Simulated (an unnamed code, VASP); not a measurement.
This is a calculation of CuO (Tenorite) for the unnamed code.

The input input.yaml:

```yaml
crystal:
  lattice:
    - [2.3877802882, -1.744863423, 0.0]
    - [2.3877802882, 1.744863423, 0.0]
    - [-0.8666988638, 0.0, 5.157068489]
  atoms:
    - { symbol: Cu, position: [0.5, 0.0, 0.5] }
    - { symbol: Cu, position: [0.0, 0.5, 0.0] }
    - { symbol: O, position: [0.4184, 0.5816, 0.75] }
    - { symbol: O, position: [0.5816, 0.4184, 0.25] }
hamiltonian:
  xc: blyp
  pseudopotentials: { kind: paw }
kpoints:
  mp_grid: { grid: [10, 10, 5] }
scf:
  occupations: { method: fermi_dirac, width: 0.05 }
output:
  forces: true
  stress: true
  eigenvalues: true
```

Potentials or basis: unnamed-code PAW.

Run with:

```bash
$ dft run input.yaml --threads 2 --pin off --max-ram 5120MiB --backend cpu --events-out ev --progress --plain --runs-dir out
```

**Question.** Set up the same calculation for VASP 6.6.1. Potentials there: VASP PAW PBE potentials, release 64 (Cu, O).

**Answer.** As run (the cutoff follows the program's own potentials):

File INCAR:

```
SYSTEM = CuO
PREC     = Accurate       ! precision mode
ENCUT    = 520            ! plane-wave cutoff, eV
EDIFF    = 1E-6           ! SCF threshold, eV
ISMEAR   = -1             ! smearing method
SIGMA    = 0.05           ! smearing width, eV
LREAL    = .FALSE.        ! projectors in reciprocal space
LASPH    = .TRUE.         ! aspherical terms in the spheres
NELM     = 60             ! most SCF steps
ALGO     = Normal         ! electronic algorithm
ISIF     = 2              ! what is computed and relaxed
LWAVE    = .FALSE.        ! write WAVECAR
LCHARG   = .FALSE.        ! write CHGCAR
GGA      = B5             ! functional
ALDAX    = 1.0          
AGGAX    = 1.0          
AGGAC    = 1.0          
ALDAC    = 0.0          
NBANDS   = 25             ! bands
```

KPOINTS

```
regular mesh
0
G
  10 10 5
  0 0 0
```

File POSCAR:

```
CuO
1.0
    2.3877802882     -1.7448634230      0.0000000000
    2.3877802882      1.7448634230      0.0000000000
   -0.8666988638      0.0000000000      5.1570684890
Cu O
2 2
Direct
    0.5000000000      0.0000000000      0.5000000000
    0.0000000000      0.5000000000      0.0000000000
    0.4184000000      0.5816000000      0.7500000000
    0.5816000000      0.4184000000      0.2500000000
```

Potentials or basis: VASP PAW PBE potentials, release 64 (Cu, O).

Run with:

```sh
$ cat potpaw_PBE.64/Cu/POTCAR potpaw_PBE.64/O/POTCAR > POTCAR
$ mpirun -np 1 vasp_std > vasp.out
```

Both were run:

|  | VASP | unnamed code | unnamed code less VASP |
| --- | --- | --- | --- |
| gap on the k mesh at the Fermi level (eV) | none | none | - |
| pressure (GPa) | 2.8 | 2.1 | -0.66 |
| largest component of the traceless stress (GPa) | 2.56 | 2.91 | +0.349 |
| rms of the force components (eV/Å) | 0.143 | 0.160 | +0.0174 |

Atom by atom the forces differ by 0.017 eV/Å (rms over components). A gap of «none» marks a metal or a gap that the smearing closes. With one functional, cell and mesh, what is left measures potentials, basis and numerics. The two sets of potentials don't hold the same shells in valence.

Caveats: the run has no spin polarisation; semilocal functionals often make such compounds metallic where correlation or magnetic order opens a gap, which also shifts bond lengths; the PAW data sets were made with another functional, which shifts forces and pressure a little (VASP); the pressure holds a Pulay correction of +0.8 GPa for the finite cutoff (unnamed code); the PAW data sets come from PBE, with cores solved anew for the run's functional, which leaves a small shift of forces and pressure (unnamed code).

Run times:

|  | unnamed code | VASP |
| --- | --- | --- |
| wall time | 4.8 s | not given |
| run on | 2 threads | 1 core |
| processor | Arm Neoverse V1 | Intel Xeon 6975P-C (Granite Rapids) |
| launch command | `dft run input.yaml --threads 2 --pin off --max-ram 5120MiB --backend cpu --events-out ev --progress --plain --runs-dir out` | `mpirun -np 1 vasp_std > vasp.out` |

Each run was timed once on a shared host, so it is rough. A run may also have computed things that aren't shown. The unnamed code was a development build. These times show the scale of the cost.
